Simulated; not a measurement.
# FeB: one candidate structure

Aim: relax FeB from this start, structure listed in a database for this formula (Cmcm, No. 63), and see where it ends.

Program: an electronic-structure code. Level of theory: DFT PBE, scalar-relativistic, plane waves, PAW. These are calculated values, not measurements.

## (1) The system as given

It takes space group Cmcm (No. 63, orthorhombic). The conventional cell has a = 2.905 Å, b = 7.584 Å, c = 2.921 Å, α = 90.00°, β = 90.00°, γ = 90.00°. Fe (site symmetry m2m) is surrounded by 7 B at 2.15 to 2.18 Å. B (site symmetry m2m) is surrounded by 2 B at 1.78 Å and 7 Fe at 2.15 to 2.18 Å.

Structure file:

```
Fe B
1.0
     1.45245   -3.79190    0.00000
     1.45245    3.79190    0.00000
     0.00000    0.00000    2.92077
Fe B
2 2
Direct
  0.85423 0.14577 0.75000
  0.14577 0.85423 0.25000
  0.56661 0.43339 0.75000
  0.43339 0.56661 0.25000
```

## (2) Probe: one point at the start

input.yaml reads:

```yaml
crystal:
  lattice:
    - [1.45245122, -3.79189529, 0.0]
    - [1.45245122, 3.79189529, 0.0]
    - [0.0, 0.0, 2.92077102]
  atoms:
    - { symbol: Fe, position: [0.85423014, 0.14576986, 0.75], spin: 4.0 }
    - { symbol: Fe, position: [0.14576986, 0.85423014, 0.25], spin: 4.0 }
    - { symbol: B, position: [0.56660974, 0.43339026, 0.75] }
    - { symbol: B, position: [0.43339026, 0.56660974, 0.25] }
basis:
  ecutwfc: 420
kpoints:
  mp_grid: { grid: [6, 6, 6] }
hamiltonian:
  xc: pbe
scf:
  occupations: { method: gaussian, width: 0.1 }
  lower_state_search: "off"
output:
  forces: true
  stress: true
  eigenvalues: true
  populations: true
magnetization:
  spin_polarized: true
```

Launch:

```sh
dft run input.yaml --threads 1 --pin off --max-ram 2560MiB --backend cpu --events-out ev --progress --plain --runs-dir out
```

Log, cut to the lines that bear on the results:

```text
[...]
SCF converged after 11 iterations
Magnetization: 3.1423 μB (20.5711 up, 17.4289 down)
Absolute magnetization: 3.4607 μB (∫|ρ↑−ρ↓|, with the PAW one-centre terms)
Spin contamination: 0.0481 ħ² per cell (⟨S²⟩ above its minimum at these occupations)
Per-site moments (μB) at R_I (Å): [(1.579305244884624, 0.8849774867854109), (1.579305244884624, 0.8849774867854109), (-0.03566462467786189, 0.7325156115775356), (-0.03566462467786182, 0.7325156115775356)]
Free energy (F): -9274.307339 eV
[...]
E sigma→0 (E₀):  -9274.300224 eV
Entropy (-TS):   -0.014229 eV (-3.557 meV/atom)
Fermi energy:    18.398085 eV
[...]
--- Forces (eV/Å), atoms counted from 1 ---
  atom   1  Fe     0.00000000    -0.29258452     0.00000000
  atom   2  Fe     0.00000000     0.29258452     0.00000000
  atom   3  B      0.00000000    -0.16827876     0.00000000
  atom   4  B      0.00000000     0.16827876     0.00000000
[...]
--- Stress (GPa, compression-positive) ---
        0.205922       0.000000       0.000000
        0.000000      -0.681878       0.000000
        0.000000       0.000000       2.583254
  P = ⅓ Tr σ = 0.7024 GPa (7.024 kbar)
--- Band table (eV; the first three rows and the last of 104) ---
[...]
--- Löwdin populations: 4 sites ---
  site symbol       q [e]    m [muB]
     0     Fe     15.3406     1.6454
     1     Fe     15.3406     1.6454
     2      B      3.5626    -0.0631
     3      B      3.5626    -0.0631
  spilling = 0.005091 (of n_electrons = 38.000000)
```

It took 8.4 s on 1 thread of Arm Neoverse V1, shared host; peak memory 0.35 GiB.

By site:

```
atom  moment in the atom's sphere (μB)  Löwdin electrons
 Fe1                              1.58             15.34
 Fe2                              1.58             15.34
  B3                             -0.04              3.56
  B4                             -0.04              3.56
```

The Löwdin counts miss 0.19 of the 38 electrons, which the atomic orbitals do not span, so they are no charges.

The probe gives pressure 0.7 GPa, largest force 0.29 eV/Å, gap on this mesh none (metal). By this gap the next run takes a mesh of 16×16×16.

[end of part 1 of 3]
